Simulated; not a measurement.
**TiP: relaxation of cell and atoms with r2SCAN+U**

TiP:

```
CELL_PARAMETERS angstrom
4.23391 0.00000 0.00000
-2.11696 3.66667 0.00000
0.00000 0.00000 4.87092
ATOMIC_POSITIONS crystal
Ti 0.33333 0.66667 0.25000
Ti 0.66667 0.33333 0.75000
P 0.66667 0.33333 0.25000
P 0.33333 0.66667 0.75000
```

The cell comes from a database or a generator and needn't be the stable form of this composition.

```yaml
Program: an electronic-structure code
Task: relaxation of cell and atoms
Functional: r2SCAN
Potentials_or_basis: built-in PAW
Cutoff: "500 eV (not typed: the program's choice for these potentials)"
k_mesh: 7 × 7 × 6
Occupations: fermi-dirac, width 0.05 eV
Spin: no spin polarisation
Hubbard_terms: Ti d U = 8 eV
Hubbard_projectors: ortho-atomic (the default)
Double_counting: fll (the default)
```

```yaml
Relaxed_volume: 25.20 Å³/atom
Relaxed_cell: a = 4.567 Å, b = 4.567 Å, c = 5.580 Å, α = 90.00°, β = 90.00°, γ = 120.00°
Space_group_after_relaxing_to_0.05_Å: P6_3/mmc (No. 194)
Energy_gained_by_relaxing: 385.8 meV/atom
Ionic_steps: 7
Pressure_after_relaxing: 0.0 GPa
Band_gap_on_the_k_mesh: none (metal or under the smearing width)
```

Step by step:
```csv
step,energy change (eV),largest force (eV/Å),volume (Å³)
1,0.0000,0.0000,75.62
2,-0.9380,0.0000,85.51
3,-1.3976,0.0000,92.85
4,-1.5278,0.0000,99.42
5,-1.5341,0.0000,101.00
6,-1.5343,0.0000,100.80
7,-1.5431,0.0000,100.80
```

Final structure:
```
CELL_PARAMETERS angstrom
4.56732 0.00000 0.00000
-2.28366 3.95541 0.00000
0.00000 0.00000 5.57964
ATOMIC_POSITIONS crystal
Ti 0.33333 0.66667 0.25000
Ti 0.66667 0.33333 0.75000
P 0.66667 0.33333 0.25000
P 0.33333 0.66667 0.75000
```

Levels at points of the mesh, in eV from the Fermi level:
```
            k point  band 15  band 16  band 17  band 18  band 19  band 20  band 21
 (0.00, 0.00, 0.00)    -1.94    -1.94    -1.16    -0.13     2.59     2.61     3.07
(0.00, 0.00, -0.50)    -2.41    -2.41    -0.05    -0.05     3.44     3.44     3.44
```

Eigenvalues of the final occupation matrices:
| site | spin | trace | eigenvalues |
| --- | --- | --- | --- |
| site 1 | 1 | 1.08 | 0.03 0.03 0.09 0.09 0.84 |
| site 2 | 1 | 1.08 | 0.03 0.03 0.09 0.09 0.84 |

It took 43 s on 2 threads of Arm Neoverse V2, on a shared host, peak memory 0.73 GiB.

Caveat: the electronic state changed during the relaxation; the volume moved by over 15 %; the plane-wave basis is chosen anew once the cell has moved, so the energies of steps on either side of that aren't comparable; U without spin polarisation on a metal has little footing; the PAW data sets come from PBE, with cores solved anew for the run's functional, which leaves a small shift of forces and pressure; the U is typed as a test and isn't derived for this compound.
